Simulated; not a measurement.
# NaNiO2 (C2/m): equation of state

One table from this session's results is given with a row withheld; the runs are named, their logs left out.

Computed with an electronic-structure code (DFT r²SCAN, scalar-relativistic, plane waves, PAW, unless a step's input says otherwise).

### The starting structure

The structure is monoclinic, space group C2/m (No. 12). Conventional cell: a = 5.335 Å, b = 2.823 Å, c = 5.553 Å, α = 90.00°, β = 110.86°, γ = 90.00°. Around Na (site symmetry 2/m) lie 6 O at 2.31 to 2.35 Å. Around Ni (site symmetry 2/m) lie 6 O at 1.90 to 2.17 Å. O (site symmetry m) is surrounded by 3 Ni at 1.90 to 2.17 Å and 3 Na at 2.31 to 2.35 Å.

As a file:

```cif
data_structure
_symmetry_space_group_name_H-M 'C2/m'
_symmetry_Int_Tables_number 12
_cell_length_a 5.3353
_cell_length_b 2.8227
_cell_length_c 5.5528
_cell_angle_alpha 90.000
_cell_angle_beta 110.859
_cell_angle_gamma 90.000
_cell_volume 78.14
loop_
_atom_site_label
_atom_site_type_symbol
_atom_site_symmetry_multiplicity
_atom_site_Wyckoff_symbol
_atom_site_fract_x
_atom_site_fract_y
_atom_site_fract_z
_atom_site_occupancy
Na1 Na 2 d 0.00000 0.50000 0.50000 1
Ni1 Ni 2 a 0.00000 0.00000 0.00000 1
O1 O 4 i 0.28658 0.00000 0.80359 1
```

This cell comes from an earlier session at r²SCAN: 9.768 Å³/atom at 0.01 GPa, on a 14×14×4 mesh. The large moments point both ways and cancel.

Volume factors to run: 0.980, 1.020, 0.960, 1.040.

Set-up of the first run:

input.yaml reads:

```yaml
crystal:
  lattice:
    - [-2.6497663401, 1.4018785156, 0.0045497979]
    - [-2.6497663401, -1.4018785156, 0.0045497979]
    - [1.3893978108, 0.0, 10.3056987103]
  atoms:
    - { symbol: Na, position: [-0.2500000004, -0.2500000004, 0.2499999992] }
    - { symbol: Ni, position: [0.0, 0.0, 0.0], spin: 0.92 }
    - { symbol: O, position: [0.1152163753, 0.1152163753, 0.4017931544] }
    - { symbol: O, position: [-0.6152163755, -0.6152163755, 0.0982068444] }
    - { symbol: Na, position: [0.2500000004, 0.2500000004, 0.7500000008] }
    - { symbol: Ni, position: [0.5, 0.5, 0.5], spin: -0.92 }
    - { symbol: O, position: [0.6152163755, 0.6152163755, 0.9017931556] }
    - { symbol: O, position: [-0.1152163753, -0.1152163753, 0.5982068456] }
basis:
  ecutwfc: 500
  ecutrho_ratio: 4
kpoints:
  mp_grid: { grid: [14, 14, 4] }
hamiltonian:
  xc: r2scan
scf:
  occupations: { method: gaussian, width: 0.05 }
output:
  forces: true
  stress: true
  eigenvalues: true
  populations: true
magnetization:
  spin_polarized: true
relax:
  f_tol: 0.01
  max_steps: 40
  cell: { stress_tol: 0.1, fix: [volume] }
```

On the command line:

```bash
dft run input.yaml --threads 8 --pin off --max-ram 22528MiB --backend cpu --events-out ev --progress --plain --runs-dir out
```

Among the steps run: Volume × 0.980; At 1.020 of the relaxed volume; At 0.960 of the relaxed volume; Volume × 1.040.

One of the session's tables, all rows but one given; the rest of the session is left out.

It belongs to the step «The fit». 

```
volume (Å³/atom)  energy (meV/atom)  pressure (GPa)  gap (eV)  moment of atom 2 (μB)
           9.377               6.76            5.77      0.35                   0.82
           9.573               1.62            2.71      0.37                   0.83
           9.768               0.00            0.01      0.39                   0.83
           9.963                  ?               ?         ?                      ?
          10.159               5.72           -4.50      0.44                   0.84
```

**Question.** Estimate the row for volume (Å³/atom) = 9.963.

Worked estimate for «energy (meV/atom)». A straight line through the neighbours (9.768, 0.00) and (10.159, 5.72) gives 0.00 + (5.72 − 0.00) × (9.963 − 9.768) / (10.159 − 9.768) = 2.85; a parabola fitted to 3 rows on both sides gives 1.36.

The run gave: energy (meV/atom): 1.49; pressure (GPa): -2.39; gap (eV): 0.41; moment of atom 2 (μB): 0.84. In «energy (meV/atom)» the line misses by +1.36 and the parabola by -0.13.

Caveats from the session: Warnings in the runs' records: anti translation declined, stability check not made.

Run times: 5 of the runs behind this (inputs of 8 atoms) needed 34 to 51 s of wall time each (median 49 s), on 8 threads of AMD EPYC 9R45 (Zen 5). The hosts were shared, so the times are rough. The program was a development build.
